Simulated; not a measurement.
Runs of the program on BaO. The structure is cubic, space group Fm-3m (No. 225). The conventional cell has a = 5.500 Å, b = 5.500 Å, c = 5.500 Å, α = 90.00°, β = 90.00°, γ = 90.00°. Ba (site symmetry m-3m) is surrounded by 6 O at 2.75 Å. Around O (site symmetry m-3m) lie 6 Ba at 2.75 Å.

```csv
task,level,k mesh,atoms under strain,gap on the mesh (eV),pressure (GPa)
phonons,PBE,6 × 6 × 6,-,1.97,-
Born charges and dielectric tensor,PBE,8 × 8 × 8,-,1.97,-
phonons,PBEsol,6 × 6 × 6,-,1.86,-
elastic constants,PBE,6 × 6 × 6,relaxed,1.97,(a)
elastic constants,PBEsol,6 × 6 × 6,relaxed,1.86,-0.4
Born charges and dielectric tensor,LDA,8 × 8 × 8,-,1.83,-
```

Alike in all rows: potentials or basis built-in PAW; no spin polarisation; cell as given; cutoff (eV) 420; smearing fixed.

**Question.** Fill in the values left out.

**Answer.** (a) 3.0.

Caveats: spin-orbit coupling is left out, which moves the levels of the heavy elements; the PAW data sets come from PBE, with cores solved anew for the run's functional, which leaves a small shift of forces and pressure (some runs); the cell is more than 3 GPa from zero pressure, which shifts response properties (some runs).

A k mesh can miss the band edges, and the runs leave out spin-orbit coupling on Ba.

Cost: 6 timed runs behind this took 3.7 to 12 s of wall time each (median 5.7 s), on 2 threads of Arm Neoverse V1. Of these: PBEsol elastic-constant run (2 atoms), 3.7 s; PBE elastic-constant run (2 atoms), 3.8 s; PBEsol phonon run, 11 s; PBE phonon run, 12 s. This isn't a like-for-like benchmark. The hosts were shared, so the times are rough. The program was a development build.
